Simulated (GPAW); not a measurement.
# NaMgF3 (Pm-3m) in GPAW: reference runs

Reference runs on NaMgF3: the cell as given and a disturbed copy.

All numbers are computed with GPAW 26.7.0; they aren't measurements. Logs are shortened: lines on timing, memory, paths and dates and some standing lists are left out, and cuts for length are marked. The log counts tension as positive stress, the text compression.

## (1) The crystal as given

The structure is cubic, space group Pm-3m (No. 221). Conventional cell: a = 3.951 Å, b = 3.951 Å, c = 3.951 Å, α = 90.00°, β = 90.00°, γ = 90.00°. Mg (site symmetry m-3m) has 6 F at 1.98 Å as nearest neighbours. Na (site symmetry m-3m) has 12 F at 2.79 Å as nearest neighbours. F (site symmetry 4/mmm) has 2 Mg at 1.98 Å as nearest neighbours.

The cell comes from a database or a generator and needn't be the stable form of this composition.

## (2) Single point, PBE

File run.py:

```python
from ase import Atoms
from ase.dft.bandgap import bandgap
from ase.io import write
from ase.units import Bohr, GPa
from gpaw import GPAW, PW
from gpaw.elf import elf_from_dft_calculation

atoms = Atoms(['Mg', 'Na', 'F', 'F', 'F'],
              cell=[[3.950839, 0.0, 0.0],
                    [0.0, 3.950839, 0.0],
                    [0.0, 0.0, 3.950839]],
              scaled_positions=[[0.5, 0.5, 0.5],
                                [0.0, 0.0, 0.0],
                                [0.0, 0.5, 0.5],
                                [0.5, 0.0, 0.5],
                                [0.5, 0.5, 0.0]],
              pbc=True)

calc = GPAW(mode=PW(800),
            xc='PBE',
            kpts={'size': (7, 7, 7), 'gamma': True},
            occupations={'name': 'fermi-dirac', 'width': 0.05},
            nbands=33,
            convergence={'density': 1e-05, 'energy': 1e-05},
            maxiter=150,
            txt='gpaw.txt')
atoms.calc = calc
energy = atoms.get_potential_energy()
forces = atoms.get_forces()
stress = atoms.get_stress()
calc.write('gs.gpw')
write('result.traj', atoms)
print(f'Energy: {energy:.6f} eV')
print('Forces (eV/A):')
print(forces.round(4))
print('Stress (GPa):', (stress / GPa).round(3))
print('Fermi level:', round(calc.get_fermi_level(), 4), 'eV')
print(f'Gap: {bandgap(calc)[0]:.4f} eV, direct: {bandgap(calc, direct=True)[0]:.4f} eV')

# fields on the real-space grid
write('density.cube', atoms, data=calc.get_pseudo_density() * Bohr**3)
write('potential.cube', atoms, data=calc.get_electrostatic_potential())
write('elf.cube', atoms, data=elf_from_dft_calculation(calc).data)
```

Potentials or basis: GPAW PAW data sets (gpaw-data 1.2.1), pw.

Run with:

```bash
$ OMP_NUM_THREADS=1 python run.py
```

gpaw.txt:

```text
__  _  _
 | _ |_)|_||  |
 |__||  | ||/\| - 26.7.0

Input parameters:
  mode=PW(ecut=800.0),
  convergence={'density': 1e-05, 'energy': 1e-05},
  kpts=MonkhorstPack(size=(7, 7, 7), gamma=True),
  maxiter=150,
  nbands=33,
  occupations=Occupations(name='fermi-dirac', width=0.05),
  xc=XC(name='PBE')

Diagonalizing LCAO Hamiltonian
Converting LCAO to pw mode
   .---------.
  /|         |
 * |         |
 | |         |
 |F|   Mg    |
 | .--F------.
 |/    F    /
 Na--------*

Atoms  # Å, Bohr magnetons
|   | symbol |        x |        y |        z |    initial magnetic moments |
|---|--------|----------|----------|----------|-----------------------------|
| 0 |     Mg | 1.975420 | 1.975420 | 1.975420 | ( 0.0000,  0.0000,  0.0000) |
| 1 |     Na | 0.000000 | 0.000000 | 0.000000 | ( 0.0000,  0.0000,  0.0000) |
| 2 |      F | 0.000000 | 1.975420 | 1.975420 | ( 0.0000,  0.0000,  0.0000) |
| 3 |      F | 1.975420 | 0.000000 | 1.975420 | ( 0.0000,  0.0000,  0.0000) |
| 4 |      F | 1.975420 | 1.975420 | 0.000000 | ( 0.0000,  0.0000,  0.0000) |

Unit cell  # Å
| periodic |        x |        y |        z |  lengths |    angles |
|----------|----------|----------|----------|----------|-----------|
|      yes | 3.950839 | 0.000000 | 0.000000 | 3.950839 | 90.000000 |
|      yes | 0.000000 | 3.950839 | 0.000000 | 3.950839 | 90.000000 |
|      yes | 0.000000 | 0.000000 | 3.950839 | 3.950839 | 90.000000 |

Number of symmetries: 48
Symmetry operations  # r_c * U_cc + t_c -> r_c
|    | kind |            matrix            |
|----|------|------------------------------|
|  0 |  E   |  1, 0, 0,  0, 1, 0,  0, 0, 1 |
|  1 |  σ   |  1, 0, 0,  0, 1, 0,  0, 0,-1 |
|  2 |  σ   |  1, 0, 0,  0, 0, 1,  0, 1, 0 |
|  3 |  C4  |  1, 0, 0,  0, 0, 1,  0,-1, 0 |
|  4 |  C4  |  1, 0, 0,  0, 0,-1,  0, 1, 0 |
|  5 |  σ   |  1, 0, 0,  0, 0,-1,  0,-1, 0 |
|  6 |  σ   |  1, 0, 0,  0,-1, 0,  0, 0, 1 |
|  7 |  C2  |  1, 0, 0,  0,-1, 0,  0, 0,-1 |
|  8 |  σ   |  0, 1, 0,  1, 0, 0,  0, 0, 1 |
|  9 |  C2  |  0, 1, 0,  1, 0, 0,  0, 0,-1 |
| 10 |  C3  |  0, 1, 0,  0, 0, 1,  1, 0, 0 |
| 11 |  S6  |  0, 1, 0,  0, 0, 1, -1, 0, 0 |
| 12 |  S6  |  0, 1, 0,  0, 0,-1,  1, 0, 0 |
| 13 |  C3  |  0, 1, 0,  0, 0,-1, -1, 0, 0 |
| 14 |  C4  |  0, 1, 0, -1, 0, 0,  0, 0, 1 |
| 15 |  S4  |  0, 1, 0, -1, 0, 0,  0, 0,-1 |
| 16 |  C3  |  0, 0, 1,  1, 0, 0,  0, 1, 0 |
| 17 |  S6  |  0, 0, 1,  1, 0, 0,  0,-1, 0 |
| 18 |  σ   |  0, 0, 1,  0, 1, 0,  1, 0, 0 |
| 19 |  C4  |  0, 0, 1,  0, 1, 0, -1, 0, 0 |
| 20 |  C2  |  0, 0, 1,  0,-1, 0,  1, 0, 0 |
| 21 |  S4  |  0, 0, 1,  0,-1, 0, -1, 0, 0 |
| 22 |  S6  |  0, 0, 1, -1, 0, 0,  0, 1, 0 |
| 23 |  C3  |  0, 0, 1, -1, 0, 0,  0,-1, 0 |
| 24 |  S6  |  0, 0,-1,  1, 0, 0,  0, 1, 0 |
| 25 |  C3  |  0, 0,-1,  1, 0, 0,  0,-1, 0 |
| 26 |  C4  |  0, 0,-1,  0, 1, 0,  1, 0, 0 |
| 27 |  σ   |  0, 0,-1,  0, 1, 0, -1, 0, 0 |
| 28 |  S4  |  0, 0,-1,  0,-1, 0,  1, 0, 0 |
| 29 |  C2  |  0, 0,-1,  0,-1, 0, -1, 0, 0 |
| 30 |  C3  |  0, 0,-1, -1, 0, 0,  0, 1, 0 |
| 31 |  S6  |  0, 0,-1, -1, 0, 0,  0,-1, 0 |
| 32 |  C4  |  0,-1, 0,  1, 0, 0,  0, 0, 1 |
| 33 |  S4  |  0,-1, 0,  1, 0, 0,  0, 0,-1 |
| 34 |  S6  |  0,-1, 0,  0, 0, 1,  1, 0, 0 |
| 35 |  C3  |  0,-1, 0,  0, 0, 1, -1, 0, 0 |
| 36 |  C3  |  0,-1, 0,  0, 0,-1,  1, 0, 0 |
| 37 |  S6  |  0,-1, 0,  0, 0,-1, -1, 0, 0 |
| 38 |  σ   |  0,-1, 0, -1, 0, 0,  0, 0, 1 |
| 39 |  C2  |  0,-1, 0, -1, 0, 0,  0, 0,-1 |
| 40 |  σ   | -1, 0, 0,  0, 1, 0,  0, 0, 1 |
| 41 |  C2  | -1, 0, 0,  0, 1, 0,  0, 0,-1 |
| 42 |  C2  | -1, 0, 0,  0, 0, 1,  0, 1, 0 |
| 43 |  S4  | -1, 0, 0,  0, 0, 1,  0,-1, 0 |
| 44 |  S4  | -1, 0, 0,  0, 0,-1,  0, 1, 0 |
| 45 |  C2  | -1, 0, 0,  0, 0,-1,  0,-1, 0 |
| 46 |  C2  | -1, 0, 0,  0,-1, 0,  0, 0, 1 |
| 47 |  i   | -1, 0, 0,  0,-1, 0,  0, 0,-1 |

BZ-sampling:
  Number of BZ points: 343
  Number of IBZ points: 20

  Monkhorst-Pack size: [7, 7, 7]
  Monkhorst-Pack shift: [0, 0, 0]

K-points  # in reciprocal-cell coordinates
|     |                                coordinates |     weight |
|-----|--------------------------------------------|------------|
|   0 | (  0.00000000,   0.00000000,   0.00000000) | 0.00291545 |
|   1 | (  0.14285714,   0.00000000,   0.00000000) | 0.01749271 |
|   2 | (  0.14285714,   0.14285714,   0.00000000) | 0.03498542 |
|   3 | (  0.14285714,   0.14285714,   0.14285714) | 0.02332362 |
|   4 | (  0.28571429,   0.00000000,   0.00000000) | 0.01749271 |
|   5 | (  0.28571429,   0.14285714,   0.00000000) | 0.06997085 |
|   6 | (  0.28571429,   0.14285714,   0.14285714) | 0.06997085 |
|   7 | (  0.28571429,   0.28571429,   0.00000000) | 0.03498542 |
|   8 | (  0.28571429,   0.28571429,   0.14285714) | 0.06997085 |
|   9 | (  0.28571429,   0.28571429,   0.28571429) | 0.02332362 |
| ... |                                            |            |
|  19 | (  0.42857143,   0.42857143,   0.42857143) | 0.02332362 |

Plane wave coefficients: 3191
Cutoff: 800.0 eV

Spin-components: 1 (collinear spins)
Bands:           33
Projectors:      25
Spin-degeneracy: 2
Datatype:        complex128

Parallelization:
  kpt:    1
  domain: 1
  band:   1

Density:
  Valence electrons: 38.0
  Components: 1
  Grid points: [27 27 27]
  Charge: 0.0  # |e|

Potential:
  Grid points: [27 27 27]

species:
  Mg:
    name:    Magnesium
    Z:       12.0
    valence: 10
    core:    2
    charge:  0.0  # [|e|]
    compensation charges:
      type: gauss
      rc: 0.33  # [Å]
      lmax: 2
    cutoffs:
      filter: 1.86  # [Å]
      core: 0.54  # [Å]
    projectors
    | kind |    occ | energy [eV] | rcut [Å] |
    |------|--------|-------------|----------|
    |   2s |  2.000 |     -79.840 |    1.090 |
    |   3s |  2.000 |      -4.705 |    1.090 |
    |   2p |  6.000 |     -46.613 |    1.085 |
    |   3p |  0.000 |      -1.330 |    1.085 |
    |    d |        |       0.000 |    1.037 |

    Using partial waves for Mg as LCAO basis

  Na:
    name:    Sodium
    Z:       11.0
    valence: 7
    core:    4
    charge:  0.0  # [|e|]
    compensation charges:
      type: gauss
      rc: 0.37  # [Å]
      lmax: 2
    cutoffs:
      filter: 2.17  # [Å]
      core: 2.59  # [Å]
    projectors
    | kind |    occ | energy [eV] | rcut [Å] |
    |------|--------|-------------|----------|
    |   3s |  1.000 |      -2.744 |    1.201 |
    |   2p |  6.000 |     -28.672 |    1.217 |
    |   3p |  0.000 |      -0.743 |    1.217 |
    |    s |        |      24.468 |    1.201 |
    |    d |        |       0.000 |    1.238 |

    Using partial waves for Na as LCAO basis

  F:
    name:    Fluorine
    Z:       9.0
    valence: 7
    core:    2
    charge:  0.0  # [|e|]
    compensation charges:
      type: gauss
      rc: 0.20  # [Å]
      lmax: 2
    cutoffs:
      filter: 1.14  # [Å]
      core: 0.74  # [Å]
    projectors
    | kind |    occ | energy [eV] | rcut [Å] |
    |------|--------|-------------|----------|
    |   2s |  2.000 |     -29.898 |    0.635 |
    |   2p |  5.000 |     -11.110 |    0.635 |
    |    s |        |      -2.687 |    0.635 |
    |    p |        |      16.102 |    0.635 |
    |    d |        |       0.000 |    0.635 |

    Using partial waves for F as LCAO basis

Reference energy: -18010.497742  # eV

eigensolver:
  PPCG
  Converge bands: occupied
  niter=2

density mixing:
  MSR1-Mixer
  Pratt-step length: 0.05
  Maximum mixing coefficient: 0.75
  Old densities: 10
  SVD Regularization: 0.005
  Good broyden scale: 1.0
  Trust region scale: 1.0
  Backstep threshold: 4.0
  History deletion threshold: 6.0
  Fourier metric: weight=20.0, sigma=0.015

occupation numbers:
  Fermi-Dirac:
    width: 0.0500  # eV

poisson solver:
  ecut: 6400.0  # eV

xc functional:
  name: PBE with 2 nearest neighbor stencil

convergence criteria:
- Maximum integral of absolute [dens]ity change: 1e-05 electrons / valence electron
- Maximum [total energy] change in last 3 cyles: 1e-05 eV / valence electron
- Maximum integral of absolute [eigenst]ate change: 4e-08 eV^2 / valence electron
maximum number of iterations: 150

SCF iterations
|iter     | |      energy | eigst |  dens |
|---------|-|-------------|-------|-------|
|iter:   1| |  -25.755099 | -0.18 |       |
|iter:   2| |  -25.365411 | -1.90 | -1.13 |
|iter:   3| |  -24.221502 | -0.70 | -1.18 |
|iter:   4| |  -24.235387 | -3.11 | -1.64 |
|iter:   5| |  -24.247430 | -3.05 | -1.92 |
|iter:   6| |  -24.247594 | -4.89 | -3.00 |
|iter:   7| |  -24.247656c| -5.63 | -3.36 |
|iter:   8| |  -24.247657c| -7.07 | -4.34 |
|iter:   9| |  -24.247657c| -7.90c| -5.07c|

Converged in 9 steps
Energy contributions relative to reference atoms: (reference = -18010.497742)

Energy contributions:
  Kinetic:          26.002236
  Coulomb:         -24.580909
  Zero:              0.180163
  External:          0.000000
  Xc:              -25.849146
  Entropy:          -0.000000
  Spinorbit:         0.000000
  ----------------------------
  Free energy:     -24.247657
  Extrapolated:    -24.247657

dipole moment: (-15.467831, -15.467831, -15.467831)  # |e|*Ang

Fermi level: 0.731
Eigenvalues  # (at kpt = [0.000, 0.000, 0.000])
| band index |      eig [eV] | occ [0-2] |
|------------|---------------|-----------|
|          0 |       -71.522 |     2.000 |
|        ... |               |           |
|         11 |        -3.424 |     2.000 |
|         12 |        -3.424 |     2.000 |
|         13 |        -1.450 |     2.000 |
|         14 |        -1.450 |     2.000 |
|         15 |        -1.450 |     2.000 |
|         16 |        -1.252 |     2.000 |
[... 8 lines left out ...]
|         25 |        14.590 |     0.000 |
|         26 |        15.446 |     0.000 |
|        ... |               |           |
|         32 |        24.926 |     0.000 |

Gap: 5.967 eV
Transition (v -> c):
  (s=0, k=19, n=18, [0.43, 0.43, 0.43]) -> (s=0, k=0, n=19, [0.00, 0.00, 0.00])
Direct/indirect transitions are different
Direct gap: 6.371 eV
Transition at: (s=0, k=0, n=18, [0.00, 0.00, 0.00])

Forces  # eV/Ang
|        x |        y |        z |
|----------|----------|----------|
|  0.00000 |  0.00000 |  0.00000 |  # Mg   0
| -0.00000 |  0.00000 |  0.00000 |  # Na   1
| -0.00000 | -0.00000 |  0.00000 |  # F    2
|  0.00000 | -0.00000 |  0.00000 |  # F    3
|  0.00000 |  0.00000 | -0.00000 |  # F    4

Stress tensor  # eV/Ang^3
|         x |         y |        z |
|-----------|-----------|----------|
|  0.007077 | -0.000000 | 0.000000 |
| -0.000000 |  0.007077 | 0.000000 |
|  0.000000 |  0.000000 | 0.007077 |

# Writing to gs.gpw (mode='')
```

It took 54 s on 1 thread of AMD EPYC 7R43 (Zen 3), shared host; peak memory 0.21 GiB.

Results:

- Free energy: -24.2477 eV
- Pressure: -1.1 GPa
- Band gap on the k mesh: 5.97 eV, indirect (least direct gap 6.37 eV)

Levels at points of the mesh, in eV from the valence-band top:
```csv
k point,band 16,band 17,band 18,band 19,band 20,band 21,band 22,band 23
"(0.00, 0.00, 0.00)",-0.60,-0.40,-0.40,-0.40,5.97,13.37,13.56,13.56
```

Caveat: an odd mesh through Γ misses points on the zone boundary, where band edges often lie.

## (3) Single point, PBE (atoms moved at random, drawn with an rms of 0.05 Å)

File run.py:

```python
from ase import Atoms
from ase.dft.bandgap import bandgap
from ase.io import write
from ase.units import GPa
from gpaw import GPAW, PW

atoms = Atoms(['Mg', 'Na', 'F', 'F', 'F'],
              cell=[[3.950839, 0.0, 0.0],
                    [0.0, 3.950839, 0.0],
                    [0.0, 0.0, 3.950839]],
              scaled_positions=[[0.482108, 0.500567, 0.516623],
                                [0.008072, 0.006379, -0.004366],
                                [-0.004879, 0.500273, 0.506495],
                                [0.506393, -0.001586, 0.498559],
                                [0.503142, 0.508179, -0.00307]],
              pbc=True)

calc = GPAW(mode=PW(800),
            xc='PBE',
            kpts={'size': (7, 7, 7), 'gamma': True},
            occupations={'name': 'fermi-dirac', 'width': 0.05},
            nbands=33,
            convergence={'density': 1e-05, 'energy': 1e-05},
            maxiter=150,
            txt='gpaw.txt')
atoms.calc = calc
energy = atoms.get_potential_energy()
forces = atoms.get_forces()
stress = atoms.get_stress()
calc.write('gs.gpw')
write('result.traj', atoms)
print(f'Energy: {energy:.6f} eV')
print('Forces (eV/A):')
print(forces.round(4))
print('Stress (GPa):', (stress / GPa).round(3))
print('Fermi level:', round(calc.get_fermi_level(), 4), 'eV')
print(f'Gap: {bandgap(calc)[0]:.4f} eV, direct: {bandgap(calc, direct=True)[0]:.4f} eV')
```

Potentials or basis: GPAW PAW data sets (gpaw-data 1.2.1), pw.

Run with:

```bash
$ OMP_NUM_THREADS=1 python run.py
```

Wall time 7 min (1 thread of AMD EPYC 7R43 (Zen 3), shared host); peak memory 0.6 GiB.

It converged, with:

```
Free energy            : -24.1879 eV
Pressure               : -0.8 GPa
Largest force          : 1.043 eV/Å
Band gap on the k mesh : 5.96 eV, indirect (least direct gap 6.36 eV)
```

Forces on the atoms (eV/Å):
```
Mg   0.651 -0.026 -0.814
Na  -0.106 -0.025  0.051
F   -0.222 -0.052 -0.015
F   -0.174  0.190  0.025
F   -0.149 -0.086  0.754
```

Stress tensor (GPa, compression positive):
```
-0.80  0.03  0.11
 0.03 -1.22  0.01
 0.11  0.01 -0.24
```

Levels at points of the mesh, in eV from the valence-band top:
| k point | band 17 | band 18 | band 19 | band 20 | band 21 | band 22 |
| --- | --- | --- | --- | --- | --- | --- |
| (0.00, 0.00, 0.00) | -0.41 | -0.41 | -0.40 | 5.96 | 13.33 | 13.54 |

Caveat: an odd mesh through Γ misses points on the zone boundary, where band edges often lie.
